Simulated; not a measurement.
The system is Cu2Te.

```
Te Cu
1.0
     4.30401    0.00000    0.00000
    -2.15201    3.72739    0.00000
     0.00000    0.00000    8.52348
Te Cu
2 4
Direct
  0.00000 0.00000 0.73381
  0.00000 0.00000 0.26619
  0.66667 0.33333 0.84805
  0.33333 0.66667 0.84805
  0.33333 0.66667 0.15195
  0.66667 0.33333 0.15195
```

The cell is a database's computed one.

```yaml
Program: an electronic-structure code
Task: relaxation of cell and atoms
Functional: PBEsol
Potentials_or_basis: built-in PAW
Cutoff: "420 eV (not typed: the program's choice for these potentials)"
k_mesh: 7 × 7 × 3
Occupations: fermi-dirac, width 0.05 eV
Spin: no spin polarisation
```

At the start: volume 22.79 Å³/atom.

Q: How do energy, volume and symmetry change on relaxing?

A: It ends after 6 steps and the volume is 22.06 Å³/atom (-3.2 %); space group P6/mmm (No. 191, to 0.05 Å).

The path:
```csv
step,energy change (eV),largest force (eV/Å),volume (Å³)
1,0.0000,0.2691,136.74
2,-0.0736,0.1554,133.85
3,-0.0893,0.0709,131.72
4,-0.0911,0.0015,132.15
5,-0.0911,0.0009,132.39
6,-0.0893,0.0008,132.39
```

Final structure:
```
Te Cu
1.0
     4.21029    0.00000    0.00000
    -2.10515    3.64622    0.00000
     0.00000    0.00000    8.62362
Te Cu
2 4
Direct
  0.00000 0.00000 0.73779
  0.00000 0.00000 0.26221
  0.66667 0.33333 0.85502
  0.33333 0.66667 0.85502
  0.33333 0.66667 0.14498
  0.66667 0.33333 0.14498
```

Caveat: the plane-wave basis is chosen anew once the cell has moved, so the energies of steps on either side of that aren't comparable; this functional lacks dispersion, which binds the layers, so the pressure and a relaxed spacing across them are unreliable; the PAW data sets come from PBE, with cores solved anew for the run's functional, which leaves a small shift of forces and pressure.

Run time: the PBEsol cell relaxation behind this (6 atoms in its input) took 20 s on 2 threads of Intel Xeon Platinum 8488C (Sapphire Rapids), with a peak memory of 0.56 GiB. Command: `dft run input.yaml --threads 2 --pin off --max-ram 5632MiB --backend cpu --events-out ev --progress --plain --runs-dir out`. The host was shared, so the time is rough. The program was a development build.
